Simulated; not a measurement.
The system is Li3ClO.

```
CELL_PARAMETERS angstrom
3.90834 0.00000 0.00000
0.00000 3.90834 0.00000
0.00000 0.00000 3.90834
ATOMIC_POSITIONS crystal
Cl 0.00000 0.00000 0.00000
O 0.50000 0.50000 0.50000
Li 0.50000 0.50000 0.00000
Li 0.50000 0.00000 0.50000
Li 0.00000 0.50000 0.50000
```

The cell comes from a database or a generator and needn't be the stable form of this composition.

Base run:

```yaml
Program: an electronic-structure code
Functional: LDA
Potentials_or_basis: all-electron LAPW, scalar-relativistic
Cutoff: 264 eV (chosen from the basis error)
Basis_error_allowed: 0.002 eV/atom
k_mesh: 7 × 7 × 7
Occupations: fermi-dirac, width 0.05 eV
Spin: no spin polarisation
```

Its results: band gap on the k mesh 4.60 eV, indirect (least direct gap 4.77 eV); pressure -5.4 GPa.

Problem. The run is repeated on the same cell with these changes: functional from LDA to PBEsol. What comes out?

Solution. Band gap on the k mesh 4.63 eV, indirect (least direct gap 4.86 eV); pressure -2.7 GPa.

PBEsol binds less tightly than LDA, so the same cell stands under more pressure.

Wall-clock times with 5 atoms in the input: LDA band structure, 2.1 s; PBEsol band structure, 2.2 s. They ran on 4 threads of Intel Xeon 6975P-C (Granite Rapids). Each time covers all that its run computed. The hosts were shared, and the program was a development build.
